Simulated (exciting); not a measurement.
# NbRu (Pm-3m) in exciting: notebook, part 3 of 3

exciting sodium. The steps go on from the part before.

## 4. Real-space fields, LDA

Contents of run_exciting.py:

```python
import subprocess
import xml.etree.ElementTree as ET
from ase.io import read
from ase.units import Bohr

atoms = read("NbRu.cif")
rmt = {'Ru': 2.3, 'Nb': 2.3}  # bohr
tasks = """
<groundstate do="fromscratch" ngridk="8 8 8" rgkmax="8" gmaxvr="14" lmaxapw="10" lmaxmat="10" lmaxvr="8" xctype="LDA_PW" stype="Gaussian" swidth="0.00036749" nempty="18" ValenceRelativity="iora*" epsengy="1e-05" epspot="1e-05" maxscl="60" outputlevel="normal"/>
<properties>
  <chargedensityplot>
    <plot3d>
      <box grid="16 16 16">
        <origin coord="0 0 0"/>
        <point coord="1 0 0"/>
        <point coord="0 1 0"/>
        <point coord="0 0 1"/>
      </box>
    </plot3d>
  </chargedensityplot>
  <elfplot>
    <plot3d>
      <box grid="16 16 16">
        <origin coord="0 0 0"/>
        <point coord="1 0 0"/>
        <point coord="0 1 0"/>
        <point coord="0 0 1"/>
      </box>
    </plot3d>
  </elfplot>
  <exccplot>
    <plot3d>
      <box grid="16 16 16">
        <origin coord="0 0 0"/>
        <point coord="1 0 0"/>
        <point coord="0 1 0"/>
        <point coord="0 0 1"/>
      </box>
    </plot3d>
  </exccplot>
</properties>
"""

root = ET.Element("input")
ET.SubElement(root, "title").text = "NbRu"
structure = ET.SubElement(root, "structure", speciespath="./", tshift="false")
crystal = ET.SubElement(structure, "crystal", scale="1.0")
for vector in atoms.cell / Bohr:
    ET.SubElement(crystal, "basevect").text = " ".join(f"{x:.12f}" for x in vector)
symbols = atoms.get_chemical_symbols()
for element in dict.fromkeys(symbols):
    species = ET.SubElement(structure, "species", speciesfile=element + ".xml", rmt=str(rmt[element]))
    for symbol, position in zip(symbols, atoms.get_scaled_positions(wrap=False)):
        if symbol == element:
            ET.SubElement(species, "atom", coord=" ".join(f"{x:.12f}" for x in position))
root.extend(ET.fromstring("<tasks>" + tasks + "</tasks>"))
ET.indent(root)
ET.ElementTree(root).write("input.xml")
subprocess.run(["exciting_smp"], check=True)
```

Contents of NbRu.cif:

```cif
data_NbRu
_cell_length_a 3.18400000
_cell_length_b 3.18400000
_cell_length_c 3.18400000
_cell_angle_alpha 90.00000000
_cell_angle_beta 90.00000000
_cell_angle_gamma 90.00000000
_space_group_name_H-M_alt 'P1'
_space_group_name_Hall 'P 1'
_space_group_IT_number 1
loop_
_space_group_symop_operation_xyz
'x,y,z'
loop_
_atom_site_label
_atom_site_type_symbol
_atom_site_symmetry_multiplicity
_atom_site_Wyckoff_symbol
_atom_site_fract_x
_atom_site_fract_y
_atom_site_fract_z
_atom_site_occupancy
Ru1 Ru 1 a 0.5000000000 0.5000000000 0.5000000000 1
Nb1 Nb 1 a 0.0000000000 0.0000000000 0.0000000000 1
```

Potentials or basis: all-electron LAPW+lo, shipped species files, valence relativity iora*.

Started as:

```
OMP_NUM_THREADS=1 python run_exciting.py
```

What it wrote:

```text
================================================================================
EXCITING SODIUM started
[... 10 lines left out ...]

 Lattice vectors (cartesian) :
      6.0168879847      0.0000000000      0.0000000000
      0.0000000000      6.0168879847      0.0000000000
      0.0000000000      0.0000000000      6.0168879847

 Reciprocal lattice vectors (cartesian) :
      1.0442583148      0.0000000000      0.0000000000
      0.0000000000      1.0442583148      0.0000000000
      0.0000000000      0.0000000000      1.0442583148

 Unit cell volume                           :     217.8290408328
 Brillouin zone volume                      :       1.1387380328

 Species :    1 (Ru)
     parameters loaded from                 :    Ru.xml
     name                                   :    ruthenium
     nuclear charge                         :     -44.00000000
     electronic charge                      :      44.00000000
     atomic mass                            :  184239.33920000
     muffin-tin radius                      :       2.30000000
     # of radial points in muffin-tin       :     400

     atomic positions (lattice) :
       1 :   0.50000000  0.50000000  0.50000000

 Species :    2 (Nb)
     parameters loaded from                 :    Nb.xml
     name                                   :    niobium
     nuclear charge                         :     -41.00000000
     electronic charge                      :      41.00000000
     atomic mass                            :  169357.97030000
     muffin-tin radius                      :       2.30000000
     # of radial points in muffin-tin       :     400

     atomic positions (lattice) :
       1 :   0.00000000  0.00000000  0.00000000

 Total number of atoms per unit cell        :       2

 Spin treatment                             :    spin-unpolarised

 Number of Bravais lattice symmetries       :      48
 Number of crystal symmetries               :      48

 k-point grid                               :       8    8    8
 Total number of k-points                   :      35
 k-point set is reduced with crystal symmetries

 R^MT_min * |G+k|_max (rgkmax)              :       8.00000000
 Species with R^MT_min                      :       1 (Ru)
 Maximum |G+k| for APW functions            :       3.47826087
 Maximum |G| for potential and density      :      14.00000000

 G-vector grid sizes                        :      27    27    27
 Total number of G-vectors                  :   10059

 Maximum angular momentum used for
     APW functions                          :      10
     computing H and O matrix elements      :      10
     potential and density                  :       8
     inner part of muffin-tin               :       2

 Total nuclear charge                       :     -85.00000000
 Total electronic charge                    :      85.00000000
 Total core charge                          :      56.00000000
 Total valence charge                       :      29.00000000

 Number of empty states                     :      18
 Total number of valence states             :      33

 Maximum Hamiltonian size                   :     197
 Maximum number of plane-waves              :     171
 Total number of local-orbitals             :      26

 Exchange-correlation type                  :       3
     Perdew-Wang, Phys. Rev. B 45, 13244 (1992)

 Smearing scheme                            :    Gaussian
 Smearing width                             :       0.00036749

 Using multisecant Broyden potential mixing
[... 16 lines left out ...]
+ SCF iteration number :    1                                                  +
++++++++++++++++++++++++++++++++++++++++++++++++++++++++++++++++++++++++++++++++
 Total energy                               :     -8325.93351614
 _______________________________________________________________
 Fermi energy                               :         0.50819370
 Kinetic energy                             :      8668.63072491
 Coulomb energy                             :    -16750.65486925
 Exchange energy                            :      -235.98667389
 Correlation energy                         :        -7.92269790
[... 430 lines left out ...]
 RMS change in effective potential (target) :  0.291834E-08  ( 0.100000E-04)
 Absolute change in total energy   (target) :  0.936965E-06  ( 0.100000E-04)
 Charge distance                   (target) :  0.871026E-09  ( 0.100000E-04)

++++++++++++++++++++++++++++++++++++++++++++++++++++++++++++++++++++++++++++++++
| Convergency criteria checked for the last 2 iterations                       +
| Convergence targets achieved. Performing final SCF iteration                 +
++++++++++++++++++++++++++++++++++++++++++++++++++++++++++++++++++++++++++++++++
 Total energy                               :     -8343.88691997
 _______________________________________________________________
 Fermi energy                               :         0.46467964
 Kinetic energy                             :      8657.44380266
 Coulomb energy                             :    -16756.99832406
 Exchange energy                            :      -236.39771646
 Correlation energy                         :        -7.93468210

 DOS at Fermi energy (states/Ha/cell)       :       297.33516378

 Electron charges :
     core                                   :        56.00000000
     core leakage                           :         0.00000952
     valence                                :        29.00000000
     interstitial                           :         4.62046832
     charge in muffin-tin spheres :
                  atom     1    Ru          :        42.04510514
                  atom     2    Nb          :        38.33442655
     total charge in muffin-tins            :        80.37953168
     total charge                           :        85.00000000

++++++++++++++++++++++++++++++++++++++++++++++++++++++++++++++++++++++++++++++++
[... 7 lines left out ...]

--------------------------------------------------------------------------------
- CAUTION! Warnings have been written in file WARNING.OUT !                    -
--------------------------------------------------------------------------------
================================================================================
| EXCITING SODIUM stopped                                                      =
================================================================================
```

Results:

- Band gap on the k mesh: none (metal or under the smearing width)
- All electrons inside the program's atomic spheres: Ru 42.05; Nb 38.33 (radii Ru 2.3, Nb 2.3 bohr)

## 5. Overview

| task | level | smearing | outputlevel | k point of the masses | gap on the mesh (eV) |
| --- | --- | --- | --- | --- | --- |
| band structure | PBE+D2 | fermi-dirac 0.01 eV | normal | - | none |
| effective masses | PBEsol+D2 | gaussian 0.0272 eV | high | [0.0, 0.0, 0.0] | none |
| real-space fields | LDA | gaussian 0.01 eV | normal | - | none |

Alike in all rows: potentials or basis all-electron LAPW+lo, shipped species files, valence relativity iora*; no spin polarisation; cell as given; k mesh 8 × 8 × 8; rgkmax 8.

Every run on the cell as given and a fine mesh finds a metal.

Caveats: the dispersion energy is computed afterwards and isn't part of the total energy (some runs); the masses are finite differences along the axes, which mix bands that are degenerate at the k point (some runs).

Compare energies only between runs with the same functional and basis.
